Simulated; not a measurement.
**Ti4Bi2O11, one structure, two calculations**

Cell: a structure deposited in the COD, ions relaxed with PBE at fixed cell.

Space group C2/m (No. 12); a = 14.6412, b = 3.8032, c = 10.1483 Å, β = 132.59°.

```
site  Wyckoff  site symmetry       x       y       z
 Ti1       4i              m  0.6625  0.0000  0.2178
 Ti3       4i              m  0.6200  0.0000  0.5343
  Bi       4i              m  0.1084  0.0000  0.8588
  O7       4i              m  0.1996  0.0000  0.2387
  O9       4i              m  0.8554  0.0000  0.4299
 O11       2b            2/m  0.5000  0.0000  0.0000
 O12       4i              m  0.4366  0.0000  0.3311
 O14       4i              m  0.6254  0.0000  0.3549
 O16       4i              m  0.7083  0.0000  0.0493
```

One atom of each set is listed; the run and its k-mesh use a cell of 17 atoms with edges of 7.56, 7.56, 10.15 Å.

First run. Method: Kohn–Sham DFT, PBE, plane waves and PAW, scalar-relativistic, 420 eV cutoff, Γ-centred 7×7×4 k-points, Fermi–Dirac smearing 0.02 eV.

```csv
site,V_zz (10²¹ V/m²),η
Ti1,-0.40,0.31
Ti3,2.98,0.15
Bi,-44.9,0.70
O7,-2.58,0.57
O9,-2.64,0.05
O11,-1.74,0.20
O12,-2.97,0.75
O14,1.11,0.20
O16,4.32,0.60
```

Second run. The same atoms and settings, except that the functional is r2SCAN and the cutoff is 500 eV.

(1) What does the second run give?

## Answers

(1) 

| site | V_zz | η | change of V_zz |
| --- | --- | --- | --- |
| Ti1 | -0.40 | 0.78 | 0.00 |
| Ti3 | 2.98 | 0.10 | 0.00 |
| Bi | -48.8 | 0.63 | -3.84 |
| O7 | -2.70 | 0.55 | -0.12 |
| O9 | -2.86 | 0.11 | -0.22 |
| O11 | -1.98 | 0.06 | -0.24 |
| O12 | -2.88 | 0.77 | +0.09 |
| O14 | 1.40 | 0.11 | +0.29 |
| O16 | 4.52 | 0.57 | +0.20 |

The largest change of V_zz is on Bi, from -44.9 to -48.8. In per cent, |V_zz| changes by 0 on Ti, +9 on Bi, -3 to +26 on O (all sites that start above 0.5). Where |V_zz| stays above 0.1, η moves most on Ti1, from 0.31 to 0.78.

Spin–orbit coupling is left out, which by the program's warning shifts gradients at and beside heavy atoms such as Bi by some per cent, and by up to a factor of two.
For the second run: The largest force is 0.3 eV/Å, so the atoms aren't at the calculated equilibrium and relaxing them would move these values.

Timing: of two timed runs behind this (inputs of 17 atoms), the shorter took 4.3 min of wall time and the longer 9.5 min, on one thread of Arm Neoverse V1. Launch command: `dft run input.yaml --threads 1 --pin off --max-ram 3072MiB --backend cpu --events-out ev --progress --plain --runs-dir out`. The hosts were shared, so the times are rough. The program was a development build.
